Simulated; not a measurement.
# Relaxation of MgRh

All numbers below come from an electronic-structure code, DFT PBE, scalar-relativistic, plane waves, PAW. (420 eV cutoff, 14×14×14 k-mesh, Gaussian smearing of 0.10 eV, no spin polarisation)

What was changed in ZnRh: Zn → Mg on all its sites, cell and atoms relaxed.

Input:

```yaml
crystal:
  lattice:
    - [3.1649237609, 0.0, 0.0]
    - [0.0, 3.1649237609, 0.0]
    - [0.0, 0.0, 3.1649237609]
  atoms:
    - { symbol: Mg, position: [0.5, 0.5, 0.5] }
    - { symbol: Rh, position: [0.0, 0.0, 0.0] }
basis:
  ecutwfc: 420
kpoints:
  mp_grid: { grid: [14, 14, 14] }
hamiltonian:
  xc: pbe
scf:
  occupations: { method: gaussian, width: 0.1 }
output:
  forces: true
  stress: true
  eigenvalues: true
relax:
  adjacent_minimum: "off"
  f_tol: 0.01
  max_steps: 60
  cell: { stress_tol: 0.1 }
```

F is the free energy. Steps run on the plane waves of an earlier cell, but the last one, and at times one on the way, on a freshly chosen basis, so a repeated geometry can differ a little in energy.

Steps:

```csv
step,F − F(1) (eV),largest force component (eV/Å),V (Å³/atom),P (GPa)
1,0.0000,0.000,15.851,-4.30
2,-0.0163,0.000,15.017,1.56
3,-0.0181,0.000,15.230,-0.11
4,-0.0181,0.000,15.216,0.00
5,-0.0177,0.000,15.216,0.01
```

Relaxed structure:

```yaml
crystal:
  lattice:
    - [3.12205, 0.00000, 0.00000]
    - [0.00000, 3.12205, 0.00000]
    - [0.00000, 0.00000, 3.12205]
  atoms:
    - { symbol: Mg, position: [0.50000, 0.50000, 0.50000] }
    - { symbol: Rh, position: [0.00000, 0.00000, 0.00000] }
```

The structure is cubic, space group Pm-3m (No. 221). The conventional cell has a = 3.122 Å, b = 3.122 Å, c = 3.122 Å, α = 90.00°, β = 90.00°, γ = 90.00°. Around Mg (site symmetry m-3m) lie 8 Rh at 2.70 Å. Around Rh (site symmetry m-3m) lie 8 Mg at 2.70 Å.

The run converged. The run took about 19 core-seconds.